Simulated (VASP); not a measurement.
# ZnO (P6_3/mmc) in VASP: notebook

One crystal, ZnO, is run at these levels: PBEsol; tasks: single point.

All numbers are computed with VASP 6.6.1; they aren't measurements. Logs are shortened: lines on timing, memory, paths and dates and some standing lists are left out, and cuts for length are marked.

### Step 1. The undisturbed crystal

Symmetry: P6_3/mmc, No. 194, hexagonal system. Conventional cell: a = 3.288 Å, b = 3.288 Å, c = 7.130 Å, α = 90.00°, β = 90.00°, γ = 120.00°. Around Zn (site symmetry -6m2) lie 3 O at 1.90 Å. O (site symmetry -6m2) is surrounded by 3 Zn at 1.90 Å.

Measurements of this composition are mostly on another form, of space group No. 186.

### Step 2. Single point, PBEsol (grid = ENCUT=280 dk=0.45 cell=1x1x1 ISMEAR=0 SIGMA=0.05 LREAL=Auto EDIFF=1e-06)

The input, INCAR:

```
  PREC = Accurate
  ENCUT = 280
  EDIFF = 1E-6
  ISMEAR = 0
  SIGMA = 0.05
  LREAL = Auto
  LASPH = T
  NELM = 120
  ALGO = Fast
  ISIF = 2
  LWAVE = F
  LCHARG = F
  GGA = PS
  NBANDS = 26
```

The input, KPOINTS:

```
Automatic mesh
0
Gamma
  5 5 2
```

The input, POSCAR:

```
ZnO
1.0
    3.2879671587      0.0000000000      0.0000000000
   -1.6439835793      2.8474630862      0.0000000000
    0.0000000000      0.0000000000      7.1304413500
Zn O
2 2
Direct
    0.0000000000      0.0000000000      0.2500000000
    0.0000000000      0.0000000000      0.7500000000
    0.6666666667      0.3333333333      0.7500000000
    0.3333333333      0.6666666667      0.2500000000
```

Potentials or basis: VASP PAW PBE potentials, release 64 (Zn, O).

Command:

```bash
$ cat potpaw_PBE.64/Zn/POTCAR potpaw_PBE.64/O/POTCAR > POTCAR
$ mpirun -np 1 vasp_std > vasp.out
```

OUTCAR:

```text
PREC = Accurate
   ENCUT = 280
   EDIFF = 1E-6
   ISMEAR = 0
   LREAL = Auto
   LASPH = T
   NELM = 120
   ISIF = 2
   GGA = PS

 Found     10 irreducible k-points:

 Following reciprocal coordinates:
            Coordinates               Weight
  0.000000  0.000000  0.000000      1.000000
  0.200000 -0.000000  0.000000      6.000000
  0.400000 -0.000000  0.000000      6.000000
  0.200000  0.200000  0.000000      6.000000
  0.400000  0.200000  0.000000      6.000000
  0.000000  0.000000  0.500000      1.000000
   k-points           NKPTS =     10   k-points in BZ     NKDIM =     10   number of bands    NBANDS=     26
   number of dos      NEDOS =    301   number of ions     NIONS =      4
   total plane-waves  NPLWV =  12960
   dimension x,y,z NGX =    18 NGY =   18 NGZ =   40
   dimension x,y,z NGXF=    36 NGYF=   36 NGZF=   80
   ions per type =               2   2
   NGX,Y,Z   is equivalent  to a cutoff of   9.10,  9.10,  9.33 a.u.
   NGXF,Y,Z  is equivalent  to a cutoff of  18.20, 18.20, 18.65 a.u.
 SYSTEM =  unknown system
   PREC   = accura    normal or accurate (medium, high low for compatibility)
   ISTART =      0    job   : 0-new  1-cont  2-samecut
   ICHARG =      2    charge: 1-file 2-atom 10-const
   ISPIN  =      1    spin polarized calculation?
   LNONCOLLINEAR =      F non collinear calculations
   LSORBIT =      F    spin-orbit coupling
   LASPH  =      T    aspherical Exc in radial PAW
   ENCUT  =  280.0 eV  20.58 Ry    4.54 a.u.   4.49  4.49  9.73*2*pi/ulx,y,z
   NELM   =    120;   NELMIN=  2; NELMDL= -5     # of ELM steps
   EDIFF  = 0.1E-05   stopping-criterion for ELM
   LREAL  =      T    real-space projection
   EDIFFG = 0.1E-04   stopping-criterion for IOM
   NSW    =      0    number of steps for IOM
   IBRION =     -1    ionic relax: 0-MD 1-quasi-New 2-CG
   NFREE  =      0    steps in history (QN), initial steepest desc. (CG)
   ISIF   =      2    stress and relaxation
   ISYM   =      2    0-nonsym 1-usesym 2-fastsym
   POTIM  = 0.5000    time-step for ionic-motion
   TEBEG  =    0.0;   TEEND  =   0.0 temperature during run
   PSTRESS=    0.0 pullay stress
   NELECT =      36.0000    total number of electrons
   NUPDOWN=      -1.0000    fix difference up-down
   EMIN   =  10.00;   EMAX   =-10.00  energy-range for DOS
   EFERMI =   0.00;   METHOD = LEGACY
   ISMEAR =     0;   SIGMA  =   0.05  broadening in eV -4-tet -1-fermi 0-gaus
   EFERMI_NEDOS =   21; number of points for ismear=-14 and -15
   IALGO  =     68    algorithm
   IMIX   =      4    mixing-type and parameters
     AMIX     =   0.40;   BMIX     =  1.00
     AMIX_MAG =   1.60;   BMIX_MAG =  1.00
  volume/ion in A,a.u.               =      16.69       112.63
  Fermi-wavevector in a.u.,A,eV,Ry     =   1.332524  2.518105 24.158775  1.775620
  Thomas-Fermi vector in A             =   2.461452
   LORBIT       =      0    0 simple, 1 ext, 2 COOP (PROOUT), +10 PAW based schemes
   GGA     = PS    functional components
   LHFCALC =     F    Hartree Fock is set to
   AEXX    =    0.0000 exact exchange contribution
   IVDW    =     0    specifies the selected vdW correction
   LEPSILON=     F    determine dielectric tensor
   LRPA    =     F    only Hartree local field effects (RPA)
 non-spin polarized calculation
 RMM-DIIS sequential band-by-band and
 Gauss-broadening in eV      SIGMA  =   0.05
  energy-cutoff  :      280.00
  volume of cell :       66.76
 maximum number of plane-waves:       733
 NGX is ok and might be reduce to    18
   NGX =  9   NGY =  9   NGZ = 19

 number of electron      36.0000057 magnetization

 Free energy of the ion-electron system (eV)
  ---------------------------------------------------
  ext. energy  EPLUGINS =         0.00000000
  ---------------------------------------------------
  free energy    TOTEN  =       -18.52301137 eV

  energy without entropy =      -18.52301137  energy(sigma->0) =      -18.52301137

 E-fermi :  -0.6132     XC(G=0):  -9.1664

 val. band max:       -0.9190572377   @ k =   0.0000   0.0000   0.0000
 cond. band min:      -0.2272199951   @ k =   0.0000   0.0000   0.0000
 fundamental gap:      0.6918372426
 Fermi energy:        -0.6131753607

 k-point     1 :       0.0000    0.0000    0.0000
  band No.  band energies     occupation
      1     -18.5676      2.00000
      2     -18.4702      2.00000
      3      -7.0477      2.00000
      4      -7.0477      2.00000
      5      -7.0464      2.00000
      6      -7.0464      2.00000
[... 18 lines left out ...]
     25      11.8296      0.00000
     26      12.6180      0.00000

 k-point     2 :       0.2000   -0.0000    0.0000
  band No.  band energies     occupation
      1     -18.3896      2.00000
      2     -18.3236      2.00000
      3      -7.1062      2.00000
      4      -7.0897      2.00000
      5      -6.7912      2.00000
      6      -6.7804      2.00000
[... 18 lines left out ...]
     25      11.0144      0.00000
     26      12.5015      0.00000

 k-point     3 :       0.4000   -0.0000    0.0000
  band No.  band energies     occupation
      1     -18.0982      2.00000
      2     -18.0647      2.00000
      3      -6.9287      2.00000
      4      -6.9257      2.00000
      5      -6.2441      2.00000
      6      -6.2342      2.00000
[... 18 lines left out ...]
     25      10.8726      0.00000
     26      12.8265      0.00000

 k-point     4 :       0.2000    0.2000    0.0000
  band No.  band energies     occupation
      1     -18.1580      2.00000
      2     -18.1183      2.00000
      3      -6.9825      2.00000
      4      -6.9824      2.00000
      5      -6.3456      2.00000
      6      -6.3277      2.00000
[... 18 lines left out ...]
     25      10.4760      0.00000
     26      12.1456      0.00000

 k-point     5 :       0.4000    0.2000    0.0000
  band No.  band energies     occupation
      1     -18.0101      2.00000
      2     -17.9951      2.00000
      3      -6.7192      2.00000
      4      -6.7018      2.00000
      5      -6.1883      2.00000
      6      -6.0790      2.00000
[... 18 lines left out ...]
     25      10.3089      0.00000
     26      10.5330      0.00000

 k-point     6 :       0.0000    0.0000    0.5000
  band No.  band energies     occupation
      1     -18.5113      2.00000
      2     -18.5113      2.00000
      3      -7.0434      2.00000
      4      -7.0434      2.00000
      5      -7.0434      2.00000
      6      -7.0434      2.00000
[... 18 lines left out ...]
     25      12.1725      0.00000
     26      12.1725      0.00000

 [... further k-points ...]

------------------------ aborting loop because EDIFF is reached ----------------------------------------

  FORCE on cell =-STRESS in cart. coord.  units (eV):
  Direction    XX          YY          ZZ          XY          YZ          ZX
  --------------------------------------------------------------------------------------
  -------------------------------------------------------------------------------------
  Total      -14.7231331    -14.7231331    -14.2338251     -0.0000000      0.0000000      0.0000000
  in kB     -353.3530434   -353.3530434   -341.6097211     -0.0000000      0.0000000      0.0000000
  external PRESSURE =    -349.4386027 kB  Pullay stress =       0.0000000 kB

 VOLUME and BASIS-vectors are now :
 -----------------------------------------------------------------------------
  energy-cutoff  :      280.00
  volume of cell :       66.76
      direct lattice vectors                 reciprocal lattice vectors
     3.287967159  0.000000000  0.000000000     0.304139291  0.175594901  0.000000000
    -1.643983579  2.847463086  0.000000000     0.000000000  0.351189803  0.000000000
     0.000000000  0.000000000  7.130441350     0.000000000  0.000000000  0.140243773

 POSITION                                       TOTAL-FORCE (eV/Angst)
 -----------------------------------------------------------------------------------
      0.00000      0.00000      1.78261         0.000000      0.000000      0.000000
      0.00000      0.00000      5.34783        -0.000000      0.000000      0.000000
      1.64398      0.94915      5.34783         0.000000     -0.000000      0.000000
     -0.00000      1.89831      1.78261         0.000000     -0.000000     -0.000000
 -----------------------------------------------------------------------------------
    total drift:                                0.000000      0.000000      0.000000

  FREE ENERGIE OF THE ION-ELECTRON SYSTEM (eV)
  ---------------------------------------------------
  free  energy   TOTEN  =       -18.5230113679 eV

  energy  without entropy=      -18.5230113679  energy(sigma->0) =      -18.52301137
```

Run time: 11 s. Hardware: 1 thread of Intel Xeon Platinum 8259CL at 2.50GHz (Skylake/Cascade Lake), shared host; peak memory 0.13 GiB.

The run converged, but a check on its numbers failed (symmetry, net force, bounds or a known fault of this set-up), so they aren't taken as properties of the crystal.

Caveat: the k mesh is coarse (spacing up to 0.44 Å⁻¹), so the values aren't converged; the cutoff lies under the usual one of these potentials, so the numbers hold a large basis-set error; the pressure on the cell as given is tens of GPa; the PAW data sets were made with another functional, which shifts forces and pressure a little.

### Step 3. Single point, PBEsol (grid = ENCUT=340 dk=0.45 cell=1x1x1 ISMEAR=0 SIGMA=0.05 LREAL=Auto EDIFF=1e-06)

INCAR, as its differences from that of step 2:

```diff
@@ -1,3 +1,3 @@
   PREC = Accurate
-  ENCUT = 280
+  ENCUT = 340
   EDIFF = 1E-6
```

KPOINTS is that of step 2.

POSCAR is that of step 2.

Potentials or basis: VASP PAW PBE potentials, release 64 (Zn, O).

Command:

```bash
$ cat potpaw_PBE.64/Zn/POTCAR potpaw_PBE.64/O/POTCAR > POTCAR
$ mpirun -np 1 vasp_std > vasp.out
```

It took 16 s on 1 thread of Intel Xeon Platinum 8259CL at 2.50GHz (Skylake/Cascade Lake), shared host; peak memory 0.14 GiB.

The run converged, but a check on its numbers failed (symmetry, net force, bounds or a known fault of this set-up), so they aren't taken as properties of the crystal.

Caveat: the k mesh is coarse (spacing up to 0.44 Å⁻¹), so the values aren't converged; the cutoff lies under the usual one of these potentials, so the numbers hold a large basis-set error; the PAW data sets were made with another functional, which shifts forces and pressure a little.

### Step 4. Single point, PBEsol (grid = ENCUT=400 dk=0.45 cell=1x1x1 ISMEAR=0 SIGMA=0.05 LREAL=Auto EDIFF=1e-06)

INCAR, as its differences from that of step 3:

```diff
@@ -1,3 +1,3 @@
   PREC = Accurate
-  ENCUT = 340
+  ENCUT = 400
   EDIFF = 1E-6
```

KPOINTS is that of step 3.

POSCAR is that of step 3.

Command:

```bash
$ cat potpaw_PBE.64/Zn/POTCAR potpaw_PBE.64/O/POTCAR > POTCAR
$ mpirun -np 1 vasp_std > vasp.out
```

It took 18 s on 1 thread of Intel Xeon Platinum 8259CL at 2.50GHz (Skylake/Cascade Lake), shared host; peak memory 0.16 GiB.

The run converged, but some of its settings lie outside the range that counts as converged, so its numbers aren't taken as properties of the crystal.

Results:

```
Free energy            : -18.2835 eV
Band gap on the k mesh : 0.75 eV, direct
```

Caveat: the k mesh is coarse (spacing up to 0.44 Å⁻¹), so the values aren't converged; the cutoff is under 1.25 times the usual one of these potentials, so pressure, stress and relaxed cells hold a basis-set (Pulay) error; the PAW data sets were made with another functional, which shifts forces and pressure a little.

### Step 5. Single point, PBEsol (grid = ENCUT=460 dk=0.45 cell=1x1x1 ISMEAR=0 SIGMA=0.05 LREAL=Auto EDIFF=1e-06)

INCAR, as its differences from that of step 4:

```diff
@@ -1,3 +1,3 @@
   PREC = Accurate
-  ENCUT = 400
+  ENCUT = 460
   EDIFF = 1E-6
```

KPOINTS is that of step 4.

POSCAR is that of step 4.

Potentials or basis: VASP PAW PBE potentials, release 64 (Zn, O).

Command:

```bash
$ cat potpaw_PBE.64/Zn/POTCAR potpaw_PBE.64/O/POTCAR > POTCAR
$ mpirun -np 1 vasp_std > vasp.out
```

OUTCAR:

```text
PREC = Accurate
   ENCUT = 460
   EDIFF = 1E-6
   ISMEAR = 0
   LREAL = Auto
   LASPH = T
   NELM = 120
   ISIF = 2
   GGA = PS

 Found     10 irreducible k-points:

 Following reciprocal coordinates:
            Coordinates               Weight
  0.000000  0.000000  0.000000      1.000000
  0.200000 -0.000000  0.000000      6.000000
  0.400000 -0.000000  0.000000      6.000000
  0.200000  0.200000  0.000000      6.000000
  0.400000  0.200000  0.000000      6.000000
  0.000000  0.000000  0.500000      1.000000
   k-points           NKPTS =     10   k-points in BZ     NKDIM =     10   number of bands    NBANDS=     26
   number of dos      NEDOS =    301   number of ions     NIONS =      4
   total plane-waves  NPLWV =  28800
   dimension x,y,z NGX =    24 NGY =   24 NGZ =   50
   dimension x,y,z NGXF=    48 NGYF=   48 NGZF=  100
   ions per type =               2   2
   NGX,Y,Z   is equivalent  to a cutoff of  12.13, 12.13, 11.66 a.u.
   NGXF,Y,Z  is equivalent  to a cutoff of  24.27, 24.27, 23.31 a.u.
 SYSTEM =  unknown system
   PREC   = accura    normal or accurate (medium, high low for compatibility)
   ISTART =      0    job   : 0-new  1-cont  2-samecut
   ICHARG =      2    charge: 1-file 2-atom 10-const
[... 57 lines left out ...]
 E-fermi :  -0.6347     XC(G=0):  -9.1701

 val. band max:       -0.9002728409   @ k =   0.0000   0.0000   0.0000
 cond. band min:      -0.1546515088   @ k =   0.0000   0.0000   0.0000
 fundamental gap:      0.7456213320
 Fermi energy:        -0.6347413601

 k-point     1 :       0.0000    0.0000    0.0000
  band No.  band energies     occupation
      1     -18.2955      2.00000
      2     -18.2130      2.00000
      3      -7.0301      2.00000
      4      -7.0301      2.00000
      5      -7.0154      2.00000
      6      -7.0154      2.00000
[... 163 lines left out ...]
     25      12.1487      0.00000
     26      12.1487      0.00000

 [... further k-points ...]

------------------------ aborting loop because EDIFF is reached ----------------------------------------

  FORCE on cell =-STRESS in cart. coord.  units (eV):
  Direction    XX          YY          ZZ          XY          YZ          ZX
  --------------------------------------------------------------------------------------
  -------------------------------------------------------------------------------------
  Total       -2.4468905     -2.4468905     -0.6268434     -0.0000000      0.0000000     -0.0000000
  in kB      -58.7250136    -58.7250136    -15.0441492     -0.0000000      0.0000000     -0.0000000
  external PRESSURE =     -44.1647255 kB  Pullay stress =       0.0000000 kB

 VOLUME and BASIS-vectors are now :
 -----------------------------------------------------------------------------
  energy-cutoff  :      460.00
  volume of cell :       66.76
      direct lattice vectors                 reciprocal lattice vectors
     3.287967159  0.000000000  0.000000000     0.304139291  0.175594901  0.000000000
    -1.643983579  2.847463086  0.000000000     0.000000000  0.351189803  0.000000000
     0.000000000  0.000000000  7.130441350     0.000000000  0.000000000  0.140243773

 POSITION                                       TOTAL-FORCE (eV/Angst)
 -----------------------------------------------------------------------------------
      0.00000      0.00000      1.78261        -0.000000      0.000000     -0.000000
      0.00000      0.00000      5.34783        -0.000000      0.000000     -0.000000
      1.64398      0.94915      5.34783        -0.000000     -0.000000     -0.000000
     -0.00000      1.89831      1.78261         0.000000      0.000000      0.000000
 -----------------------------------------------------------------------------------
    total drift:                               -0.000000      0.000000     -0.000000

  FREE ENERGIE OF THE ION-ELECTRON SYSTEM (eV)
  ---------------------------------------------------
  free  energy   TOTEN  =       -18.2606090825 eV

  energy  without entropy=      -18.2606090825  energy(sigma->0) =      -18.26060908
```

stdout:

```text
POSCAR found type information on POSCAR ZnO
 POSCAR found :  2 types and       4 ions
 scaLAPACK will be used
 -----------------------------------------------------------------------------
|                                                                             |
|                                                                             |
|     You have a (more or less) 'small supercell' and for smaller cells       |
|     it is recommended to use the reciprocal-space projection scheme!        |
|     The real-space optimization is not efficient for small cells and it     |
|     is also less accurate ...                                               |
|     Therefore, set LREAL=.FALSE. in the INCAR file.                         |
|                                                                             |
 -----------------------------------------------------------------------------

 -----------------------------------------------------------------------------
|                                                                             |
|                                                                             |
|     You enforced a specific xc type in the INCAR file but a different       |
|     I HOPE YOU KNOW WHAT YOU ARE DOING!                                     |
|                                                                             |
 -----------------------------------------------------------------------------

 LDA part: xc-table for (Slater+PW92), standard interpolation
 POSCAR, INCAR and KPOINTS ok, starting setup
 FFT: planning ... GRIDC
 FFT: planning ... GRID_SOFT
 FFT: planning ... GRID
 WAVECAR not read
 entering main loop
```

It took 20 s on 1 thread of Intel Xeon Platinum 8259CL at 2.50GHz (Skylake/Cascade Lake), shared host; peak memory 0.17 GiB.

These settings aren't checked as converged: the numbers below hold their error.

What came out:

| Property | Result |
| --- | --- |
| Free energy | -18.2606 eV |
| Pressure | -4.4 GPa |
| Band gap on the k mesh | 0.75 eV, direct |

Caveat: the k mesh is coarse (spacing up to 0.44 Å⁻¹), so the values aren't converged; the cutoff is under 1.25 times the usual one of these potentials, so pressure, stress and relaxed cells hold a basis-set (Pulay) error; the PAW data sets were made with another functional, which shifts forces and pressure a little.

(Part 1 of 2 ends here.)
